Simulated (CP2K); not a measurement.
PtSeS under changes of volume

One of the cells (21.242 Å³/atom); the others are scaled copies at fixed shape and fractional positions:

```
Pt Se S
1.0
     3.68248    0.00000    0.00000
    -1.84124    3.18912    0.00000
     0.00000    0.00000    5.42638
Pt Se S
1 1 1
Direct
  0.33333 0.66667 0.00807
  0.00000 0.00000 0.76167
  0.66667 0.33333 0.23026
```

The cell comes from a database or a generator and needn't be the stable form of this composition.

| Property | Result |
| --- | --- |
| Program | CP2K 2026.2 |
| Functional | PBE |
| Potentials or basis | POTENTIAL_UZH Pt GTH-PBE-q18, Se GTH-PBE-q6, S GTH-PBE-q6; TZVP-MOLOPT-PBE-GTH basis |
| Density cutoff | 6123 eV |
| k mesh | 8 × 8 × 5 |
| Occupations | fermi-dirac, width 0.05 eV |
| Spin | no spin polarisation |

| volume (Å³/atom) | energy over the lowest point (meV/atom) | pressure (GPa) | gap on the mesh (eV) | largest force (eV/Å) |
| --- | --- | --- | --- | --- |
| 19.968 | 32.06 | 8.4 | 0.64 | 0.866 |
| 20.393 | 13.95 | 5.3 | 0.61 | 0.541 |
| 20.817 | 3.55 | 2.6 | 0.58 | 0.243 |
| 21.242 | 0.00 | 0.1 | 0.56 | 0.097 |
| 21.667 | 2.54 | -2.0 | 0.53 | 0.302 |
| 22.092 | ? | ? | ? | ? |
| 22.517 | 23.26 | -5.6 | 0.49 | 0.712 |

Task: What does the run at 22.092 Å³/atom give?

Result: Energy over the lowest point 10.50 meV/atom; pressure -3.9 GPa; gap on the mesh 0.51 eV; largest force 0.504 eV/Å.

Worked out: A Birch-Murnaghan fit of order 3 (a polynomial in V^(-2/3)) to the other rows has its minimum at 21.27 Å³/atom with B0 = V·E''(V) = 114 GPa and B' = 4.9 at fixed shape and positions, which overstates the stiffness. It gives 10.49 meV/atom at 22.092 Å³/atom, against the run's 10.50, and -dE/dV = -3.9 GPa, against -3.9. A straight line through the other rows of the gap, of slope -1.25 eV per unit of ln V, gives 0.51 eV, against the run's 0.51.

Energies are extrapolated to zero smearing.

Caveats: spin-orbit coupling is left out, which moves the levels of the heavy elements; an odd mesh through Γ misses points on the zone boundary, where band edges often lie; the basis of atomic orbitals isn't converged, which shifts pressures, moduli and gaps; this functional lacks dispersion, which binds the layers, so the pressure and a relaxed spacing across them are unreliable (some runs).

Time and hardware: 7 timed runs behind this (PBE single point; inputs of 3 atoms) needed 41 to 50 s of wall time each (median 43 s), on one thread of Arm Neoverse N1. Launch command: `OMP_NUM_THREADS=1 cp2k.psmp -i ptses_eos.inp -o ptses_eos.out`. The hosts were shared with other jobs.
